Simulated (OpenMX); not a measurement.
## TaSe2 under changes of volume

One of the cells (23.939 Å³/atom); the others are scaled copies at fixed shape and fractional positions:

```
Ta Se
1.0
     3.53309    0.00000    0.00000
    -1.76655    3.05975    0.00000
     0.00000    0.00000    6.64331
Ta Se
1 2
Direct
  0.00000 0.00000 0.00000
  0.33333 0.66667 0.24661
  0.66667 0.33333 0.75339
```

The cell is a database's computed one.

| Property | Result |
| --- | --- |
| Program | OpenMX 3.8.5 |
| Functional | PBE |
| Potentials or basis | OpenMX 2013 PBE set, Ta7.0-s3p2d2f1, Se7.0-s3p2d2, fixed grid of 36 × 36 × 80 points |
| k mesh | 9 × 9 × 5 |
| Occupations | fermi-dirac, width 0.05 eV |
| Spin | no spin polarisation |

| volume (Å³/atom) | energy over the lowest point (meV/atom) | largest force (eV/Å) |
| --- | --- | --- |
| 22.061 | 43.28 | 1.353 |
| 22.531 | ? | ? |
| 23.000 | 7.98 | 0.662 |
| 23.939 | 0.00 | 0.068 |
| 24.408 | 4.68 | 0.196 |
| 24.878 | 14.37 | 0.440 |

Problem. What does the run at 22.531 Å³/atom give?

Solution. Energy over the lowest point 21.86 meV/atom; largest force 0.993 eV/Å.

Worked out: A Birch-Murnaghan fit of order 3 (a polynomial in V^(-2/3)) to the other rows has its minimum at 23.78 Å³/atom with B0 = V·E''(V) = 100 GPa and B' = 4.1 at fixed shape and positions, which overstates the stiffness. It gives 21.84 meV/atom at 22.531 Å³/atom, against the run's 21.86.

Energies are extrapolated to zero smearing.

Caveats: this functional lacks dispersion, which binds the layers, so the pressure and a relaxed spacing across them are unreliable; the basis of atomic orbitals isn't converged, which shifts pressures, moduli and gaps; forces of over 1 eV/Å show positions far from the minimum, so gaps and moduli don't describe the material at rest (some runs).

Time and hardware: 6 timed runs behind this (PBE single point; inputs of 3 atoms) needed 1.8 to 2.3 min of wall time each (median 1.9 min), on one thread of Arm Neoverse V1. Launch command: `openmx TaSe2.dat -nt 1 > TaSe2.std`. The hosts were shared with other jobs.
